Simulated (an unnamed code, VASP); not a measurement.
# One calculation of AlCu, two programs

INCAR

```
SYSTEM = AlCu
PREC = Accurate
ENCUT = 520
EDIFF = 1E-6
ISMEAR = 0
SIGMA = 0.1
LREAL = .FALSE.
LASPH = .TRUE.
NELM = 100
ALGO = Fast
ISIF = 2
LWAVE = .FALSE.
LCHARG = .TRUE.
GGA = PS
LELF = .TRUE.
LVHAR = .TRUE.
NBANDS = 14
```

Contents of KPOINTS:

```
regular mesh
0
G
  12 12 12
  0 0 0
```

POSCAR

```
AlCu
1.0
    3.0244566059      0.0000000000      0.0238002215
    0.0000000000      3.0661819312      0.0000000000
    0.0238002215      0.0000000000      3.0179819865
Al Cu
1 1
Direct
    0.0000000000     -0.0100083102      0.0000000000
    0.5000000000      0.5100083102      0.5000000000
```

Input for the unnamed code:

```yaml
crystal:
  lattice:
    - [3.0244566059, 0.0, 0.0238002215]
    - [0.0, 3.0661819312, 0.0]
    - [0.0238002215, 0.0, 3.0179819865]
  atoms:
    - { symbol: Al, position: [0.0, -0.0100083102, 0.0] }
    - { symbol: Cu, position: [0.5, 0.5100083102, 0.5] }
basis:
  ecutwfc: 420
kpoints:
  mp_grid: { grid: [12, 12, 12] }
hamiltonian:
  xc: pbesol
scf:
  occupations: { method: gaussian, width: 0.1 }
output:
  forces: true
  stress: true
  eigenvalues: true
  populations: true
```

Alike in both runs: task single point; functional PBEsol; k mesh 12 × 12 × 12; occupations gaussian, width 0.1 eV; no spin polarisation.

|  | VASP | unnamed code |
| --- | --- | --- |
| version | VASP 6.6.1 | unnamed code |
| potentials or method | VASP PAW PBE potentials, release 64 (Al, Cu) | scalar-relativistic, plane waves, PAW |
| plane-wave cutoff (eV) | 520 | 420 |
| valence electrons in the cell | 14 | 22 |

The unnamed code gave:

- gap on the k mesh at the Fermi level (eV): none
- pressure (GPa): -8.3
- largest component of the traceless stress (GPa): 0.57
- rms of the force components (eV/Å): 0.110

**Question.** Estimate VASP's values.

**Answer.** gap on the k mesh at the Fermi level (eV): none; pressure (GPa): -8.3; largest component of the traceless stress (GPa): 0.58; rms of the force components (eV/Å): 0.111.

Atom by atom the forces differ by 0.001 eV/Å (rms over components). A gap of «none» marks a metal or a gap that the smearing closes. With one functional, cell and mesh, what is left measures potentials, basis and numerics. The two sets of potentials don't hold the same shells in valence.

Caveats: the PAW data sets were made with another functional, which shifts forces and pressure a little (VASP).
